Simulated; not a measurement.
The system is YNiC2.

```
Y Ni C
1.0
     3.61052    0.00000    0.00000
     0.00000    2.24280    2.99123
     0.00000   -2.24280    2.99123
Y Ni C
1 1 2
Cartesian
  0.0000 0.0000 0.0188
  1.8053 0.0000 3.6698
  1.8053 -0.6846 1.8140
  1.8053 0.6846 1.8140
```

The cell is a database's computed one.

Base run:

* Program: an electronic-structure code
* Functional: PBEsol
* Potentials or basis: all-electron LAPW, scalar-relativistic
* Cutoff: 517 eV
* Density cutoff: 2067 eV
* Basis error allowed: 0.002 eV/atom
* k mesh: 7 × 8 × 8
* Occupations: fermi-dirac, width 0.05 eV
* Spin: collinear spin, ferromagnetic start
* Starting moments: [0.0, 1.0, 0.0, 0.0] μB

Its results: pressure -3.6 GPa; net moment 0.00 μB per cell; largest force 0.179 eV/Å.

Question: The run is repeated on the same cell with these changes: functional from PBEsol to LDA. What comes out?

Answer: Pressure -8.3 GPa; net moment 0.00 μB per cell; largest force 0.097 eV/Å.

LDA binds more tightly than PBEsol, so the same cell stands under less pressure.

Not every run made on this cell is shown here.

Wall time of the runs with 4 atoms in the input: PBEsol band structure, 2 min; LDA band structure, 2 min. They ran on 4 threads of Arm Neoverse V1. This isn't a like-for-like benchmark. The hosts were shared with other jobs. The program was a development build.
